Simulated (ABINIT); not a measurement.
Here is an ABINIT 10.8.3 (patched build) calculation.

The input run.abi:

```
# Pseudopotentials
pp_dirpath "./"
pseudos "Ca.GGA_PBE-JTH.xml, F.GGA_PBE-JTH.xml"

# Structure
acell 3*1.0
rprim
     7.0856660543     0.0000000000     0.0000000000
     0.0000000000     7.0856660543     0.0000000000
     0.0000000000     0.0000000000     5.7124417638
ntypat 2
znucl 20 9
natom 3
typat 1 2 2
xred
    -0.0023300000     0.0067720000     0.5121790000
     0.4975010000    -0.0106470000     0.0099140000
     0.0119460000     0.5057260000     0.0002840000
chkprim 0
chksymtnons 0
tolsym 1.0e-6

# Plane-wave basis
ecut 23.0
pawecutdg 45.0
pawxcdev 0

# k points
kptopt 1
ngkpt 7 7 9
nshiftk 1
shiftk 0.0 0.0 0.0

# Exchange and correlation
ixc 11

# Bands and occupations
nband 16
occopt 3
tsmear 0.05 eV

# SCF cycle
nstep 100
tolvrs 1.0e-9

# Output
iomode 3
prtwf 0
prtden 0
prteig 0
prtebands 0
enunit 2
```

Potentials or basis: JTH PAW PBE v2.0.

The run is started by

```console
$ abinit run.abi > log 2>&1
```

Task: What does it give for the band gap on the k mesh?

Result: 5.21 eV, indirect (least direct gap 5.74 eV).

Task: What does it give for the pressure?

Result: -0.4 GPa.

Forces on the atoms (eV/Å):
```
Ca   0.039 -0.052 -0.058
F    0.173  0.245  0.034
F   -0.212 -0.193  0.025
```

Caveat: an odd mesh through Γ misses points on the zone boundary, where band edges often lie.

Time and hardware: a run of the PBE single point behind this (3 atoms in its input) needed 2.2 min of wall time on one thread of Intel Xeon Platinum 8488C (Sapphire Rapids). The host was shared, so the time is rough.
